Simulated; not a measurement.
## MnGa₄: do energies and stresses tell the same story?

All numbers below come from DFT PBE, scalar-relativistic, plane waves, PAW.

Settings: cutoff 420 eV, Γ-centred mesh 10×10×10 on the computed 5-atom cell, Gaussian smearing of 0.10 eV; collinear spin from starting moments 0.74 0 0 0 0 μB.

Relaxed cell: Im-3m, a = 5.596 Å, b = 5.596 Å, c = 5.596 Å, α = 90.00°, β = 90.00°, γ = 90.00°, 5 atoms in the primitive cell. Whether it is the stable form of this composition wasn't checked.

Energies at zero smearing and pressures from the stress tensor, at volumes with shape and atoms relaxed:
| V (Å³/atom) | E − E(first) (meV/atom) | P (GPa) |
| --- | --- | --- |
| 15.423 | 0.00 | 15.77 |
| 15.949 | -43.28 | 10.77 |
| 16.475 | -71.45 | 6.55 |
| 17.001 | -86.89 | 3.01 |
| 17.527 | -91.63 | 0.03 |
| 18.052 | -87.41 | -2.46 |
| 18.578 | -75.76 | -4.53 |
| 19.279 | -50.86 | -6.77 |

Q: Check P = −dE/dV between neighbouring volumes, and get the bulk modulus from the pressures alone.

A: With 1 eV/Å³ = 160.2 GPa:
```csv
middle V (Å³/atom),−ΔE/ΔV (GPa),mean P (GPa)
15.686,13.188,13.269
16.212,8.583,8.660
16.738,4.707,4.781
17.264,1.443,1.521
17.790,-1.284,-1.212
18.315,-3.550,-3.494
18.929,-5.691,-5.653
```

The two differ by 0.08 GPa at most. The mean of two end pressures misses the average over a step by about ΔV² P″/12, up to 0.07 GPa here; with that taken off 0.04 GPa remains. The stress is the derivative of the free energy, not of the energy at zero smearing, and with free energies 0.00 GPa remains. The largest site moment goes from 0.50 to 0.90 μB along the series, which bends P(V). Around V = 17.527 Å³/atom, the two neighbours give B = −V ΔP/ΔV = 17.527 × 5.47 / 1.052 = 91.1 GPa, against B0 = 90.2 GPa from the Birch–Murnaghan fit of the energies.

Only parallel moments were tried here.

Only this magnetic start was tried.

Cost: 9 of the runs behind this (inputs of 5 atoms) took 67 s to 4.3 min of wall time each (median 74 s), on one thread of various Arm Neoverse and Intel Xeon processors. For example: PBE single point (7 runs), 67 to 76 s each; PBE cell relaxation, 4.3 min. Launch command: `dft run input.yaml --threads 1 --pin off --max-ram 2560MiB --backend cpu --events-out ev --progress --plain --runs-dir out`. The times give a sense of scale, and aren't a controlled comparison. The hosts were shared, and the program was a development build.
